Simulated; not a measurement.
Cu4SnP10 (R3m) from a database structure at its r2SCAN geometry, run at 3 levels of theory. Non-magnetic throughout; all numbers are computed.

The PBE+SOC input:
```yaml
crystal:
  lattice:
    - [3.6382213052, 2.1005280499, 5.9207826883]
    - [-3.6382213052, 2.1005280499, 5.9207826883]
    - [0.0, -4.2010560998, 5.9207826883]
  atoms:
    - { symbol: Cu, position: [0.0001303809, 0.0001303809, 0.0001303809] }
    - { symbol: Cu, position: [0.8805527643, 0.3699614375, 0.3699614375] }
    - { symbol: Cu, position: [0.3699614375, 0.3699614375, 0.8805527643] }
    - { symbol: Cu, position: [0.3699614375, 0.8805527643, 0.3699614375] }
    - { symbol: Sn, position: [0.4280653134, 0.4280653134, 0.4280653134] }
    - { symbol: P, position: [0.9952585565, 0.9952585565, 0.50598113] }
    - { symbol: P, position: [0.9952585565, 0.50598113, 0.9952585565] }
    - { symbol: P, position: [0.8731126327, 0.8731126327, 0.8731126327] }
    - { symbol: P, position: [0.8739997171, 0.8739997171, 0.3800816888] }
    - { symbol: P, position: [0.9901399085, 0.5041050745, 0.5041050745] }
    - { symbol: P, position: [0.50598113, 0.9952585565, 0.9952585565] }
    - { symbol: P, position: [0.8739997171, 0.3800816888, 0.8739997171] }
    - { symbol: P, position: [0.3800816888, 0.8739997171, 0.8739997171] }
    - { symbol: P, position: [0.5041050745, 0.9901399085, 0.5041050745] }
    - { symbol: P, position: [0.5041050745, 0.5041050745, 0.9901399085] }
kpoints:
  mp_grid: { grid: [4, 4, 4] }
  band_path:
    path:
      - [0.0, 0.0, 0.0]
      - [0.5, 0.5, 0.5]
      - [0.7494245413, 0.2505754587, 0.5]
      - [0.5, -0.2505754587, 0.2505754587]
      - [0.5, 0.0, 0.0]
      - [0.3752877293, -0.3752877293, 0.0]
      - [0.6247122707, 0.0, 0.3752877293]
      - [0.5, 0.0, 0.5]
    npoints: 1
hamiltonian:
  xc: pbe
scf:
  occupations: { method: fermi_dirac, width: 0.02 }
  n_extra_bands: 14
magnetization:
  noncollinear: true
  spin_orbit: true
output:
  forces: true
  stress: true
  eigenvalues: true
```

Main results, then, where recorded, the levels near the gap in eV from the Fermi energy (columns number the bands from 0), one row a point of the path (Γ, T, H₂, H₀, L, S₀, S₂, F):
```
Crystal: 15 atoms, lattice volume = 271.486 Å³
Symmetry: 6 space group operations + 6 with time reversal
Magnetic group: BNS 160.66 (UNI 1296)
```
```
Basis set: ecut = 420 eV, 5209 PW (Γ)
k-points: 13 of 64 (time reversal used)
SCF 1 converged in 13 iterations: F = -40087.556513 eV  dr2 = 3.33e-8
Free energy (F): -40087.556513 eV
Fermi energy:    8.979582 eV
--- Forces (eV/Å), atoms counted from 1 ---
  atom   1  Cu      0.00000      0.00000    -0.00446
  atom   2  Cu    -0.09220    -0.05323    -0.01288
  atom   3  Cu      0.00000      0.10646    -0.01288
  atom   4  Cu      0.09220    -0.05323    -0.01288
  atom   5  Sn      0.00000      0.00000      0.11868
  atom   6  P       0.00000      0.00077      0.01073
  atom   7  P       0.00067    -0.00039      0.01073
  atom   8  P       0.00000      0.00000      0.05170
  atom   9  P       0.00000      0.04001    -0.01459
  atom  10  P       0.04993      0.02882    -0.03856
  atom  11  P     -0.00067    -0.00039      0.01073
  atom  12  P       0.03465    -0.02001    -0.01459
  atom  13  P     -0.03465    -0.02001    -0.01459
  atom  14  P     -0.04993      0.02882    -0.03856
  atom  15  P       0.00000    -0.05765    -0.03856
--- Stress (GPa, compression-positive) ---
        2.098807       0.000000       0.000000
        0.000000       2.098807       0.000000
        0.000000       0.000000       2.403940
  P = ⅓ Tr σ = 2.2005 GPa (22.005 kbar)
```

PBE+SOC gives an indirect gap of 0.37 eV, from Γ to T; the least direct gap is 0.85 eV at L.

r2SCAN. Against the first input these blocks differ (the band path and keys that only write files left aside):
```yaml
hamiltonian:
  xc: r2scan
scf:
  occupations: { method: fixed }
  n_extra_bands: 7
```
(magnetization left out)

```
Basis set: ecut = 500 eV, 6855 PW (Γ)
k-points: 13 of 64 (time reversal used)
SCF 1 converged in 10 iterations: F = -40157.916980 eV  dr2 = 5.14e-8
Free energy (F): -40157.916980 eV
Fermi energy:    8.659012 eV
--- Forces (eV/Å), atoms counted from 1 ---
  atom   1  Cu      0.00000      0.00000    -0.00075
  atom   2  Cu    -0.00108    -0.00062      0.00096
  atom   3  Cu      0.00000      0.00124      0.00096
  atom   4  Cu      0.00108    -0.00062      0.00096
  atom   5  Sn      0.00000      0.00000    -0.00062
  atom   6  P       0.00000      0.00038    -0.00075
  atom   7  P       0.00033    -0.00019    -0.00075
  atom   8  P       0.00000      0.00000      0.00143
  atom   9  P       0.00000      0.00051      0.00091
  atom  10  P     -0.00046    -0.00027    -0.00114
  atom  11  P     -0.00033    -0.00019    -0.00075
  atom  12  P       0.00044    -0.00025      0.00091
  atom  13  P     -0.00044    -0.00025      0.00091
  atom  14  P       0.00046    -0.00027    -0.00114
  atom  15  P       0.00000      0.00053    -0.00114
--- Stress (GPa, compression-positive) ---
       -0.003803       0.000000       0.000000
        0.000000      -0.003803       0.000000
        0.000000       0.000000      -0.009548
  P = ⅓ Tr σ = -0.0057 GPa (-0.057 kbar)
```
```tsv
band_67	band_68	band_69	band_70	band_71	band_72
-0.170	-0.097	0.000	1.243	1.243	1.583
-0.766	-0.766	-0.664	0.594	1.541	1.541
-1.173	-1.048	-0.361	1.628	1.792	2.392
-1.173	-1.048	-0.361	1.628	1.792	2.392
-0.789	-0.334	-0.140	0.861	1.899	1.949
-1.008	-0.789	-0.338	1.441	1.762	2.165
-1.008	-0.789	-0.338	1.441	1.762	2.165
-0.834	-0.721	-0.506	0.712	1.702	2.307
```

r2SCAN gives an indirect gap of 0.59 eV, from Γ to T; the least direct gap is 1.00 eV at L. The mean stress is close to zero (-0.01 GPa).

PBE0. Against the first input these blocks differ (the band path and keys that only write files left aside):
```yaml
hamiltonian:
  xc: pbe0
scf:
  occupations: { method: fixed }
  n_extra_bands: 7
```
(magnetization left out)

```
Basis set: ecut = 420 eV, 5209 PW (Γ)
k-points: 13 of 64 (time reversal used)
SCF 1 stopped early in 8 iterations: F = -40083.899823 eV  dr2 = 1.83e-6
Exchange kernel: α = 0.2500, full range, Wigner–Seitz truncation, v(0) = 23255.7546 eV·Å³, q-mesh 4×4×4
SCF 2 stopped early in 10 iterations: F = -40090.483691 eV  dr2 = 1.03e-5
hybrid outer 1: dexx = +1.601e-1 eV, tail = 3.98e-4 eV
SCF 3 converged in 7 iterations: F = -40090.483544 eV  dr2 = 1.33e-9
hybrid outer 2: dexx = +1.155e-5 eV, tail = 3.37e-7 eV, Δε = 3.89e-3 eV, ΔF = 1.95e-2 eV/Å
SCF 4 converged in 3 iterations: F = -40090.483544 eV  dr2 = 1.33e-9
hybrid outer 3: dexx = +1.888e-8 eV, tail = 3.83e-9 eV, Δε = 2.03e-4 eV, ΔF = 8.84e-4 eV/Å
Free energy (F): -40090.483544 eV
Fermi energy:    7.925569 eV
--- Forces (eV/Å), atoms counted from 1 ---
  atom   1  Cu      0.00000      0.00000    -0.00807
  atom   2  Cu    -0.07336    -0.04235      0.01300
  atom   3  Cu      0.00000      0.08471      0.01300
  atom   4  Cu      0.07336    -0.04235      0.01300
  atom   5  Sn      0.00000      0.00000    -0.41806
  atom   6  P       0.00000    -0.35506    -0.26720
  atom   7  P     -0.30749      0.17753    -0.26720
  atom   8  P       0.00000      0.00000    -0.34513
  atom   9  P       0.00000    -0.30488      0.15413
  atom  10  P     -0.05843    -0.03374      0.35719
  atom  11  P       0.30749      0.17753    -0.26720
  atom  12  P     -0.26403      0.15244      0.15413
  atom  13  P       0.26403      0.15244      0.15413
  atom  14  P       0.05843    -0.03374      0.35719
  atom  15  P       0.00000      0.06747      0.35719
--- Stress (GPa, compression-positive) ---
        0.396681       0.000000       0.000000
        0.000000       0.396681       0.000000
        0.000000       0.000000       0.854315
  P = ⅓ Tr σ = 0.5492 GPa (5.492 kbar)
```
```tsv
band_67	band_68	band_69	band_70	band_71	band_72
-0.143	-0.083	0.000	2.376	2.376	2.777
-0.814	-0.814	-0.718	1.677	2.729	2.729
-1.371	-1.156	-0.316	2.833	2.943	3.709
-1.371	-1.156	-0.316	2.833	2.943	3.709
-0.844	-0.307	-0.174	1.955	3.129	3.193
-1.149	-0.869	-0.291	2.579	2.984	3.437
-1.149	-0.869	-0.291	2.579	2.984	3.437
-1.041	-0.790	-0.478	1.796	2.974	3.601
```

The PBE0 gap is indirect, 1.68 eV (Γ to T), below the direct gap of 2.13 eV at L. The mean pressure at these positions is +0.5 GPa, compression counted positive. The stress of a hybrid is loosely converged here.

Totals of different functionals, or with and without spin-orbit coupling, can't be compared.

Only the levels marked +SOC include spin-orbit coupling.

Run times: 6 timed runs behind this (inputs of 15 atoms) needed 11 s to 3 min of wall time each (median 16 s), on one NVIDIA H100 GPU, with 2 threads of AMD EPYC 7R13 (Zen 3). Of these: r2SCAN relaxation, 11 s; PBE band structure, 12 s; r2SCAN single point, 16 s; PBE relaxation, 27 s; PBE0 single point, 3 min. The times give a sense of scale, and aren't a controlled comparison. The hosts were shared with other jobs. The program was a development build.
